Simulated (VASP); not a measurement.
# GaAs (P6_3mc) in VASP: further runs, part 2 of 2

VASP 6.6.1. The steps go on from the part before.

## (5) Relaxation of cell and atoms, revPBE+D3(BJ)

INCAR reads:

```
SYSTEM = GaAs
ALGO = Fast
EDIFF = 1E-7
EDIFFG = -0.02
ENCUT = 600
GGA = RE
IBRION = 2
ISIF = 3
ISMEAR = -1
IVDW = 12
LASPH = .TRUE.
LCHARG = .FALSE.
LREAL = .FALSE.
LWAVE = .FALSE.
NELM = 80
NSW = 40
PREC = Accurate
SIGMA = 0.05
```

KPOINTS reads:

```
k-points
0
G
  8 8 4
  0 0 0
```

POSCAR reads:

```
GaAs
1.0
    3.9935904432      0.0000000000      0.0000000000
   -1.9967952216      3.4585507761      0.0000000000
    0.0000000000      0.0000000000      6.5861091900
As Ga
2 2
Direct
    0.6666666667      0.3333333333      0.8740159000
    0.3333333333      0.6666666667      0.3740159000
    0.6666666667      0.3333333333      0.4999841000
    0.3333333333      0.6666666667      0.9999841000
```

Potentials or basis: VASP PAW PBE potentials, release 64 (As, Ga_d).

Command:

```sh
$ cat potpaw_PBE.64/As/POTCAR potpaw_PBE.64/Ga_d/POTCAR > POTCAR
$ mpirun -np 1 vasp_std > vasp.out
```

OUTCAR:

```text
SYSTEM = GaAs
   EDIFF = 1E-7
   EDIFFG = -0.02
   ENCUT = 600
   GGA = RE
   IBRION = 2
   ISIF = 3
   ISMEAR = -1
   IVDW = 12
   LASPH = .TRUE.
   LREAL = .FALSE.
   NELM = 80
   NSW = 40
   PREC = Accurate
 IVDW          = 12

 ion  position               nearest neighbor table
   1  0.667  0.333  0.874-   4 2.45   4 2.45   4 2.45   3 2.46
   2  0.333  0.667  0.374-   3 2.45   3 2.45   3 2.45   4 2.46
   3  0.667  0.333  0.500-   2 2.45   2 2.45   2 2.45   1 2.46
   4  0.333  0.667  1.000-   1 2.45   1 2.45   1 2.45   2 2.46

  LATTYP: Found a hexagonal cell.
 ALAT       =     3.9935904432
 C/A-ratio  =     1.6491699096

  Lattice vectors:

 A1 = (   3.9935904432,   0.0000000000,   0.0000000000)
 A2 = (  -1.9967952216,   3.4585507761,   0.0000000000)
 A3 = (   0.0000000000,   0.0000000000,   6.5861091900)

Analysis of symmetry for initial positions (statically):
=====================================================================
 Subroutine PRICEL returns:
 Original cell was already a primitive cell.

 Routine SETGRP: Setting up the symmetry group for a
 hexagonal supercell.

 Subroutine GETGRP returns: Found 12 space group operations
 (whereof  6 operations were pure point group operations)
 out of a pool of 24 trial point group operations.

The static configuration has the point symmetry C_3v.
 The point group associated with its full space group is C_6v.

[... 150 lines left out ...]
 RMM-DIIS sequential band-by-band and
  energy-cutoff  :      600.00
  volume of cell :       90.97
 maximum number of plane-waves:      3062
 NGX is ok and might be reduce to    32
   NGX = 15   NGY = 15   NGZ = 27

--------------------------------------- Ionic step        1  -------------------------------------------

 number of electron      35.9999993 magnetization

 Free energy of the ion-electron system (eV)
  ---------------------------------------------------
  ext. energy  EPLUGINS =         0.00000000
  ---------------------------------------------------
  free energy    TOTEN  =       -15.26830284 eV

  energy without entropy =      -15.26827505  energy(sigma->0) =      -15.26828895

------------------------ aborting loop because EDIFF is reached ----------------------------------------

 Edisp (eV)   -2.46460

 E8    (eV) :    -1.7436
[... 75 lines left out ...]
--------------------------------------- Ionic step        3  -------------------------------------------

 number of electron      35.9999995 magnetization

 Free energy of the ion-electron system (eV)
  ---------------------------------------------------
  ext. energy  EPLUGINS =         0.00000000
  ---------------------------------------------------
  free energy    TOTEN  =       -15.25132208 eV

  energy without entropy =      -15.25130334  energy(sigma->0) =      -15.25131271

 E-fermi :   4.4326     XC(G=0):  -9.4575

 val. band max:        4.1086615629   @ k =   0.0000   0.0000   0.0000
 cond. band min:       4.7199357552   @ k =   0.0000   0.0000   0.0000
 fundamental gap:      0.6112741923
 Fermi energy:         4.4325826393

 k-point     1 :       0.0000    0.0000    0.0000
  band No.  band energies     occupation
      1     -10.8829      2.00000
      2     -10.8049      2.00000
      3     -10.8015      2.00000
      4     -10.8015      2.00000
      5     -10.7888      2.00000
      6     -10.7888      2.00000
[... 589 lines left out ...]
     21       7.4530      0.00000
     22       7.4530      0.00000

 [... further k-points ...]

------------------------ aborting loop because EDIFF is reached ----------------------------------------

 Edisp (eV)   -2.48246

 E8    (eV) :    -1.7564
[... 27 lines left out ...]
  FREE ENERGIE OF THE ION-ELECTRON SYSTEM (eV)
  ---------------------------------------------------
  free  energy   TOTEN  =       -17.7337854764 eV

  energy  without entropy=      -17.7337667364  energy(sigma->0) =      -17.73377611

 reached required accuracy - stopping structural energy minimisation
```

CONTCAR:

```text
GaAs
   1.00000000000000
     3.9850406612490277    0.0000000000000000   -0.0000000000000000
    -1.9925203306245138    3.4511464477337812    0.0000000000000000
     0.0000000000000000    0.0000000000000000    6.5708131145267368
  As              Ga
     2     2
Direct
     0.6666666667000030    0.3333333332999970    0.8738779688945744
     0.3333333332999970    0.6666666667000030    0.3738779688945743
     0.6666666667000030    0.3333333332999970    0.5001220311054280
     0.3333333332999970    0.6666666667000030    0.0001220311054280

  0.00000000E+00  0.00000000E+00  0.00000000E+00
  0.00000000E+00  0.00000000E+00  0.00000000E+00
  0.00000000E+00  0.00000000E+00  0.00000000E+00
  0.00000000E+00  0.00000000E+00  0.00000000E+00
```

Wall time 5.1 min (1 thread of Intel Xeon Platinum 8488C (Sapphire Rapids), shared host); peak memory 0.27 GiB.

Results:

- Free energy: -17.7338 eV
- Relaxed volume: 22.59 Å³/atom
- Relaxed cell: a = 3.985 Å, b = 3.985 Å, c = 6.571 Å, α = 90.00°, β = 90.00°, γ = 120.00°
- Space group after relaxing (to 0.05 Å): P6_3mc (No. 186)
- Energy gained by relaxing: 0.2 meV/atom
- Ionic steps: 3
- Pressure after relaxing: 0.0 GPa
- Largest force after relaxing: 0.010 eV/Å
- Band gap on the k mesh: 0.61 eV, direct
- Dispersion energy per atom: -0.621 eV

Forces on the atoms (eV/Å):
```
As   0.000  0.000 -0.010
As   0.000  0.000 -0.010
Ga   0.000  0.000  0.010
Ga   0.000  0.000  0.010
```

Stress tensor (GPa, compression positive):
```
-0.02  0.00  0.00
 0.00 -0.02  0.00
 0.00  0.00  0.07
```

Step by step:
| step | energy change (eV) | largest force (eV/Å) | pressure (GPa) | volume (Å³) |
| --- | --- | --- | --- | --- |
| 1 | 0.0000 | 0.0258 | -0.44 | 90.97 |
| 2 | -0.0008 | 0.0023 | 0.19 | 90.15 |
| 3 | -0.0009 | 0.0098 | 0.01 | 90.37 |

Final structure:
```yaml
crystal:
  lattice:
    - [3.98504, 0.00000, 0.00000]
    - [-1.99252, 3.45115, 0.00000]
    - [0.00000, 0.00000, 6.57081]
  atoms:
    - { symbol: As, position: [0.66667, 0.33333, 0.87388] }
    - { symbol: As, position: [0.33333, 0.66667, 0.37388] }
    - { symbol: Ga, position: [0.66667, 0.33333, 0.50012] }
    - { symbol: Ga, position: [0.33333, 0.66667, 0.00012] }
```

Caveat: the PAW data sets were made with another functional, which shifts forces and pressure a little. A k mesh can miss the band edges.

## (6) Relaxation of cell and atoms, revPBE+D4

INCAR reads:

```
SYSTEM = GaAs
PREC = Accurate ; ENCUT = 600
EDIFF = 1E-6 ; ISMEAR = -1
SIGMA = 0.05 ; LREAL = .False.
LASPH = .True. ; NELM = 100
ALGO = Fast ; ISIF = 3
LWAVE = .False. ; LCHARG = .False.
GGA = RE ; IVDW = 13
IBRION = 2 ; NSW = 40
EDIFFG = -0.02
```

KPOINTS reads:

```
Automatic mesh
0
Gamma
  8 8 4
  0 0 0
```

POSCAR is that of step 5.

Potentials or basis: VASP PAW PBE potentials, release 64 (As, Ga_d).

Command:

```sh
$ cat potpaw_PBE.64/As/POTCAR potpaw_PBE.64/Ga_d/POTCAR > POTCAR
$ mpirun -np 1 vasp_std > vasp.out
```

OUTCAR:

```text
SYSTEM = GaAs
   PREC = Accurate
   ENCUT = 600
   EDIFF = 1E-6
   ISMEAR = -1
   LREAL = .False.
   LASPH = .True.
   NELM = 100
   ISIF = 3
   GGA = RE
   IVDW = 13
   IBRION = 2
   NSW = 40
   EDIFFG = -0.02

 ion  position               nearest neighbor table
   1  0.667  0.333  0.874-   4 2.45   4 2.45   4 2.45   3 2.46
   2  0.333  0.667  0.374-   3 2.45   3 2.45   3 2.45   4 2.46
   3  0.667  0.333  0.500-   2 2.45   2 2.45   2 2.45   1 2.46
   4  0.333  0.667  1.000-   1 2.45   1 2.45   1 2.45   2 2.46

  LATTYP: Found a hexagonal cell.
 ALAT       =     3.9935904432
 C/A-ratio  =     1.6491699096

  Lattice vectors:

 A1 = (   3.9935904432,   0.0000000000,   0.0000000000)
 A2 = (  -1.9967952216,   3.4585507761,   0.0000000000)
 A3 = (   0.0000000000,   0.0000000000,   6.5861091900)

Analysis of symmetry for initial positions (statically):
=====================================================================
 Subroutine PRICEL returns:
 Original cell was already a primitive cell.

 Routine SETGRP: Setting up the symmetry group for a
 hexagonal supercell.

 Subroutine GETGRP returns: Found 12 space group operations
 (whereof  6 operations were pure point group operations)
 out of a pool of 24 trial point group operations.

The static configuration has the point symmetry C_3v.
 The point group associated with its full space group is C_6v.

Analysis of symmetry for dynamics (positions and initial velocities):
[... 151 lines left out ...]
  volume of cell :       90.97
 maximum number of plane-waves:      3062
 NGX is ok and might be reduce to    32
   NGX = 15   NGY = 15   NGZ = 27

--------------------------------------- Ionic step        1  -------------------------------------------

 number of electron      35.9999993 magnetization

 Free energy of the ion-electron system (eV)
  ---------------------------------------------------
  ext. energy  EPLUGINS =         0.00000000
  ---------------------------------------------------
  free energy    TOTEN  =       -15.26830263 eV

  energy without entropy =      -15.26827484  energy(sigma->0) =      -15.26828874

------------------------ aborting loop because EDIFF is reached ----------------------------------------

  DFT-D4 for vdW energy calculation

  Edisp (eV):   -2.73853
[... 75 lines left out ...]
--------------------------------------- Ionic step        3  -------------------------------------------

 number of electron      35.9999996 magnetization

 Free energy of the ion-electron system (eV)
  ---------------------------------------------------
  ext. energy  EPLUGINS =         0.00000000
  ---------------------------------------------------
  free energy    TOTEN  =       -15.23275551 eV

  energy without entropy =      -15.23274309  energy(sigma->0) =      -15.23274930

 E-fermi :   4.5190     XC(G=0):  -9.4878

 val. band max:        4.1711482885   @ k =   0.0000   0.0000   0.0000
 cond. band min:       4.8318916101   @ k =   0.0000   0.0000   0.0000
 fundamental gap:      0.6607433216
 Fermi energy:         4.5189854773

 k-point     1 :       0.0000    0.0000    0.0000
  band No.  band energies     occupation
      1     -10.8353      2.00000
      2     -10.7550      2.00000
      3     -10.7515      2.00000
      4     -10.7515      2.00000
      5     -10.7386      2.00000
      6     -10.7386      2.00000
[... 589 lines left out ...]
     21       7.5146      0.00000
     22       7.5146      0.00000

 [... further k-points ...]

------------------------ aborting loop because EDIFF is reached ----------------------------------------

  DFT-D4 for vdW energy calculation

  Edisp (eV):   -2.77762
[... 27 lines left out ...]
  FREE ENERGIE OF THE ION-ELECTRON SYSTEM (eV)
  ---------------------------------------------------
  free  energy   TOTEN  =       -18.0103764255 eV

  energy  without entropy=      -18.0103640102  energy(sigma->0) =      -18.01037022

 reached required accuracy - stopping structural energy minimisation
```

CONTCAR:

```text
GaAs
   1.00000000000000
     3.9763341766038152    0.0000000000000000   -0.0000000000000000
    -1.9881670883019076    3.4436064108535120    0.0000000000000000
     0.0000000000000000    0.0000000000000000    6.5566980123689458
  As              Ga
     2     2
Direct
     0.6666666667000030    0.3333333332999970    0.8738732279255050
     0.3333333332999970    0.6666666667000030    0.3738732279255050
     0.6666666667000030    0.3333333332999970    0.5001267720744973
     0.3333333332999970    0.6666666667000030    0.0001267720744973

  0.00000000E+00  0.00000000E+00  0.00000000E+00
  0.00000000E+00  0.00000000E+00  0.00000000E+00
  0.00000000E+00  0.00000000E+00  0.00000000E+00
  0.00000000E+00  0.00000000E+00  0.00000000E+00
```

Wall time 3.3 min (1 thread of Intel Xeon Platinum 8488C (Sapphire Rapids), shared host); peak memory 0.27 GiB.

What came out:

```yaml
Free_energy: -18.0104 eV
Relaxed_volume: 22.45 Å³/atom
Relaxed_cell: a = 3.976 Å, b = 3.976 Å, c = 6.557 Å, α = 90.00°, β = 90.00°, γ = 120.00°
Space_group_after_relaxing_to_0.05_Å: P6_3mc (No. 186)
Energy_gained_by_relaxing: 0.9 meV/atom
Ionic_steps: 3
Pressure_after_relaxing: 0.0 GPa
Largest_force_after_relaxing: 0.016 eV/Å
Band_gap_on_the_k_mesh: 0.66 eV, direct
Dispersion_energy_per_atom: -0.694 eV
```

Forces in eV/Å, atoms in the order of the input:
```
As   0.000  0.000 -0.016
As   0.000  0.000 -0.016
Ga   0.000  0.000  0.016
Ga   0.000  0.000  0.016
```

Stress tensor (GPa, compression positive):
```
-0.07  0.00  0.00
 0.00 -0.07  0.00
 0.00  0.00  0.03
```

Step by step:
```csv
step,energy change (eV),largest force (eV/Å),pressure (GPa),volume (Å³)
1,0.0000,0.0289,-0.94,90.97
2,-0.0027,0.0047,0.47,89.22
3,-0.0035,0.0159,-0.03,89.78
```

Final structure:
```xyz
4
Lattice="3.9763 0.0000 0.0000 -1.9882 3.4436 0.0000 0.0000 0.0000 6.5567" Properties=species:S:1:pos:R:3 pbc="T T T"
As    1.9882    1.1479    5.7297
As    0.0000    2.2957    2.4514
Ga    1.9882    1.1479    3.2792
Ga    0.0000    2.2957    0.0008
```

Levels at points of the mesh, in eV from the valence-band top:
| k point | band 15 | band 16 | band 17 | band 18 | band 19 | band 20 | band 21 | band 22 |
| --- | --- | --- | --- | --- | --- | --- | --- | --- |
| (0.00, 0.00, 0.00) | -1.27 | -0.19 | 0.00 | 0.00 | 0.66 | 0.80 | 3.50 | 3.50 |
| (0.50, 0.00, 0.00) | -4.17 | -2.76 | -2.46 | -1.24 | 1.37 | 2.38 | 3.84 | 4.56 |
| (0.00, 0.00, 0.50) | -0.72 | -0.72 | -0.72 | -0.72 | 1.54 | 1.54 | 4.32 | 4.32 |
| (0.50, 0.00, 0.50) | -2.24 | -2.24 | -2.13 | -2.13 | 1.36 | 1.36 | 2.95 | 2.95 |

Caveat: the PAW data sets were made with another functional, which shifts forces and pressure a little. A hybrid or GW would open this gap; revPBE tends to underestimate it.

## (7) The reference run

An earlier run on the cell as given: functional PBEsol; potentials or basis VASP PAW PBE potentials, release 64 (As, Ga_d); cutoff 520 eV; k mesh 8 × 8 × 4; occupations fermi-dirac, width 0.05 eV; no spin polarisation.

- Pressure: -0.2 GPa
- Largest force: 0.007 eV/Å
- Band gap on the k mesh: 0.41 eV, direct

## (8) Overview

```csv
task,level,cell,cutoff (eV),ladder,gap on the mesh (eV),pressure (GPa),relaxed volume (Å³/atom),largest force (eV/Å)
relaxation of cell and atoms,RPBE+D3(BJ),relaxed,600,-,0.98,0.0,20.76,-
relaxation of cell and atoms,RPBE+D4,relaxed,600,-,0.74,0.0,22.31,0.01
relaxation of cell and atoms,revPBE+D3,relaxed,600,-,0.39,0.0,23.26,0.01
relaxation of cell and atoms,revPBE+D3(BJ),relaxed,600,-,0.61,0.0,22.59,0.01
relaxation of cell and atoms,revPBE+D4,relaxed,600,-,0.66,0.0,22.45,0.02
single point,PBEsol,as given,520,free,0.41,-0.2,-,0.01
```

Alike in all rows: potentials or basis VASP PAW PBE potentials, release 64 (As, Ga_d); no spin polarisation; k mesh 8 × 8 × 4; smearing fermi-dirac 0.05 eV.

Caveats: the PAW data sets were made with another functional, which shifts forces and pressure a little.

Total energies depend on the potentials used, so only differences within one code and one set of settings carry meaning.
